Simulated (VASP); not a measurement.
Input of a VASP 6.6.1 run:

File INCAR:

```
SYSTEM = Ga2AsP
PREC     = Accurate       ! precision mode
ENCUT    = 520            ! plane-wave cutoff, eV
EDIFF    = 1E-6           ! SCF threshold, eV
ISMEAR   = 0              ! smearing method
SIGMA    = 0.1            ! smearing width, eV
LREAL    = Auto         
LASPH    = .TRUE.         ! aspherical terms in the spheres
NELM     = 100            ! most SCF steps
ALGO     = Fast           ! electronic algorithm
ISIF     = 2              ! what is computed and relaxed
LWAVE    = .FALSE.        ! write WAVECAR
LCHARG   = .FALSE.        ! write CHGCAR
GGA      = PE             ! functional
ISYM     = 0            
NBANDS   = 86             ! bands
```

File KPOINTS:

```
Automatic mesh
0
G
  3 3 3
  0 0 0
```

Contents of POSCAR:

```
Ga2AsP
1.0
   -3.9302188760     -2.2691129261      6.4172648725
    3.9302188760     -2.2691129261      6.4172648725
    0.0000000000      4.5382258521      6.4172648725
Ga P As
8 4 4
Direct
    0.9975557000      0.9975557000      0.9975557000
    0.4975557000      0.4975557000      0.9975557000
    0.4975557000      0.9975557000      0.4975557000
    0.9975557000      0.4975557000      0.4975557000
    0.5024910400      0.5024910400      0.5024910400
    0.0024910400      0.0024910400      0.5024910400
    0.0024910400      0.5024910400      0.0024910400
    0.5024910400      0.0024910400      0.0024910400
    0.6250197800      0.6250197800      0.6250197800
    0.1250197800      0.1250197800      0.6250197800
    0.1250197800      0.6250197800      0.1250197800
    0.6250197800      0.1250197800      0.1250197800
    0.1249334700      0.1249334700      0.1249334700
    0.6249334700      0.6249334700      0.1249334700
    0.6249334700      0.1249334700      0.6249334700
    0.1249334700      0.6249334700      0.6249334700
```

Potentials or basis: VASP PAW PBE potentials, release 64 (Ga_d, P, As).

Command:

```sh
$ cat potpaw_PBE.64/Ga_d/POTCAR potpaw_PBE.64/P/POTCAR potpaw_PBE.64/As/POTCAR > POTCAR
$ mpirun -np 1 vasp_std > vasp.out
```

Task: What does it give for the largest force?

Result: 0.049 eV/Å.

Task: What does it give for the band gap on the k mesh?

Result: 0.99 eV.

Task: Estimate the pressure.

Result: 2.8 GPa.

Forces in eV/Å, atoms in the order of the input:
```
Ga   0.000  0.000 -0.042
Ga   0.000  0.000 -0.042
Ga   0.000  0.000 -0.042
Ga   0.000  0.000 -0.042
Ga   0.000  0.000  0.049
Ga   0.000  0.000  0.049
Ga   0.000  0.000  0.049
Ga   0.000  0.000  0.049
P    0.000  0.000  0.028
P    0.000  0.000  0.028
P    0.000  0.000  0.029
P    0.000  0.000  0.028
As   0.000  0.000 -0.035
As   0.000  0.000 -0.035
As   0.000  0.000 -0.035
As   0.000  0.000 -0.035
```

Caveat: an odd mesh through Γ misses points on the zone boundary, where band edges often lie.

Timing: the PBE single point behind this (16 atoms in its input) needed 12 min of wall time on one MPI rank of Intel Xeon Platinum 8488C (Sapphire Rapids). The host was shared with other jobs.
